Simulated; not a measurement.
# VRu: single point with LDA+U

Crystal: VRu.

```xyz
2
Lattice="2.9900 0.0000 0.0000 0.0000 2.9900 0.0000 0.0000 0.0000 2.9900" Properties=species:S:1:pos:R:3 pbc="T T T"
Ru    0.0000    0.0000    0.0000
V     1.4950    1.4950    1.4950
```

```
Program             : unnamed code
Task                : single point
Functional          : LDA
Potentials or basis : built-in PAW
Cutoff              : 420 eV (not typed: the program's choice for these potentials)
k mesh              : 7 × 7 × 7
Occupations         : fermi-dirac, width 0.05 eV
Spin                : collinear spin, ferrimagnetic start
Starting moments    : [1.0, -1.0] μB
Hubbard terms       : Ru d U = 5 eV, V d U = 5 eV
```

The pressure is 17.2 GPa and the band gap on the k mesh is none (metal or under the smearing width). The net moment is -1.37 μB per cell and the absolute moment is 3.69 μB per cell. The site moments are Ru +1.12; V -2.19 μB.

Levels at points of the mesh, in eV from the Fermi level:
Spin up:
| k point | band 10 | band 11 | band 12 | band 13 | band 14 | band 15 | band 16 | band 17 | band 18 | band 19 |
| --- | --- | --- | --- | --- | --- | --- | --- | --- | --- | --- |
| (0.00, 0.00, 0.00) | -6.13 | -6.13 | -2.72 | -2.72 | -2.72 | 2.73 | 2.73 | 4.68 | 4.68 | 4.68 |
Spin down:
| k point | band 12 | band 13 | band 14 | band 15 | band 16 | band 17 | band 18 | band 19 |
| --- | --- | --- | --- | --- | --- | --- | --- | --- |
| (0.00, 0.00, 0.00) | -3.14 | -3.14 | -3.14 | 1.16 | 1.16 | 1.21 | 1.21 | 1.21 |

Eigenvalues of the final occupation matrices:
```
  site  spin  trace               eigenvalues
site 1     1   4.46  0.85 0.85 0.92 0.92 0.92
site 1     2   3.17  0.54 0.54 0.70 0.70 0.70
site 2     1   0.51  0.08 0.08 0.12 0.12 0.12
site 2     2   3.10  0.32 0.32 0.82 0.82 0.82
```

Wall time 3 s on 2 threads of Arm Neoverse V2 (shared host), peak memory 0.38 GiB.

Caveat: the magnetic or orbital state may not be the lowest; the PAW data sets come from PBE, with cores solved anew for the run's functional, which leaves a small shift of forces and pressure; the U is typed as a test and isn't derived for this compound; the starting moments weren't kept. The state reached can hang on the start; a lower one may exist.
